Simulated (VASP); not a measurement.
Input of a VASP 6.6.1 run:

The input INCAR:

```
  ALGO = Fast
  EDIFF = 1E-6
  ENCUT = 520
  GGA = PE
  ISIF = 2
  ISMEAR = -1
  LASPH = T
  LCHARG = T
  LELF = T
  LREAL = Auto
  LVHAR = T
  LWAVE = F
  NBANDS = 46
  NELM = 100
  PREC = Accurate
  SIGMA = 0.0388
```

KPOINTS

```
Automatic mesh
0
Gamma
  2 2 2
  0.5 0.5 0.5
```

Contents of POSCAR:

```
AlAs
1.0
    2.0098220000     -3.4811140000      6.6061550000
    2.0098220000     -3.4811140000     -6.6061550000
    4.0196440000      6.9622280000      0.0000000000
Al As
8 8
Direct
    0.3355038534      0.3315953771      0.1661254803
    0.8418310426      0.8377870867      0.1669218797
    0.3413740162      0.3277754858      0.6752154195
    0.8317196648      0.8435380372      0.6709945495
    0.9225621258      0.4265605939      0.3442992656
    0.4188588492      0.9155211285      0.3380263935
    0.9202563458      0.4164361963      0.8336496768
    0.4176369028      0.9165043984      0.8287411676
    0.5199405212      0.1428029881      0.1673057402
    0.0250668560      0.6516278435      0.1636861637
    0.5264790549      0.1497478095      0.6712995904
    0.0141431512      0.6412630114      0.6636185382
    0.1072240795      0.2332134031      0.3372744596
    0.6000134976      0.7238178891      0.3265845321
    0.0962741542      0.2249523339      0.8303630713
    0.6019366101      0.7234934007      0.8279476005
```

Potentials or basis: VASP PAW PBE potentials, release 64 (Al, As).

Launch:

```console
$ cat potpaw_PBE.64/Al/POTCAR potpaw_PBE.64/As/POTCAR > POTCAR
$ mpirun -np 1 vasp_std > vasp.out
```

Q: Predict the largest force.

A: 1.076 eV/Å.

Q: What does it give for the pressure?

A: 1.4 GPa.

Q: What does it give for the band gap on the k mesh?

A: 2.13 eV.

Stress tensor (GPa, compression positive):
```
 0.94 -0.90 -0.61
-0.90  1.37 -0.06
-0.61 -0.06  1.75
```

Caveat: forces of over 1 eV/Å show positions far from the minimum, so gaps and moduli don't describe the material at rest. A k mesh can miss the band edges.

Run time: the PBE single point behind this (16 atoms in its input) took 80 s of wall time on one MPI rank of Intel Xeon 6975P-C (Granite Rapids). The host was shared with other jobs, which can slow a run.
